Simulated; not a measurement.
## Calculated N-14 nuclear quadrupole resonance for P3N5

Cell: a structure deposited in the COD, its atoms then relaxed with PBE in this cell.

Space group Cc (No. 9); a = 8.1208, b = 5.8343, c = 9.1600 Å, β = 115.81°.

| site | Wyckoff | site symmetry | x | y | z |
| --- | --- | --- | --- | --- | --- |
| P1 | 4a | 1 | 0.5031 | 0.0221 | 0.0026 |
| P3 | 4a | 1 | 0.6356 | 0.7017 | 0.3115 |
| P5 | 4a | 1 | 0.3636 | 0.2969 | 0.1971 |
| N7 | 4a | 1 | 0.9939 | 0.0050 | 0.2667 |
| N9 | 4a | 1 | 0.6473 | 0.8656 | 0.4524 |
| N11 | 4a | 1 | 0.3697 | 0.1534 | 0.0555 |
| N13 | 4a | 1 | 0.6404 | 0.8502 | 0.1519 |
| N15 | 4a | 1 | 0.3534 | 0.1310 | 0.3472 |

One atom of each set is listed; the run and its k-mesh use a cell of 16 atoms with edges of 5.00, 5.00, 9.16 Å.

Computed with an electronic-structure code: DFT, PBE, plane waves and PAW, scalar-relativistic, 420 eV cutoff, Γ-centred 6×6×4 k-points, Fermi–Dirac smearing 0.02 eV.

N-14: I = 1, Q = 20.44 mb (year-2017 value). Static lattice, zero field.

(1) At which frequencies do the N-14 NQR lines lie?

Answers

(1) For I = 1 the lines are ν± = (3/4)|C_Q|(1 ± η/3) and ν₀ = |C_Q|η/2.

```
site  atoms  V_zz (10²¹ V/m²)  C_Q (MHz)     η  line frequencies (MHz)
  N7      2              7.25       3.59  0.38       0.677, 2.35, 3.03
  N9      2              6.03       2.98  0.30       0.453, 2.01, 2.46
 N11      2              6.25       3.09  0.23       0.356, 2.14, 2.49
 N13      2             -8.02      -3.96  0.01      0.0129, 2.97, 2.98
 N15      2             -7.93      -3.92  0.03      0.0635, 2.91, 2.97
```

At N9 and N11 V_zz runs parallel to the line that joins its two neighbours (within 2°) in each case. At N13 and N15 V_zz stands upright on the plane through its three neighbours (within 4°) in each case. At N7 V_zz points along the line of its two bonds (within 2°).

At this cell the principal stresses reach 5 GPa in size with PBE, which can matter for small gradients. The database positions were far from equilibrium, so the relaxed structure may not be the compound's real one.

Timing: the run behind this (16 atoms in its input) took 2.7 min of wall time on one thread of Intel Xeon Platinum 8375C (Ice Lake). Launch command: `dft run input.yaml --threads 1 --pin off --max-ram 2560MiB --backend cpu --events-out ev --progress --plain --runs-dir out`. The host was shared, and the program was a development build.
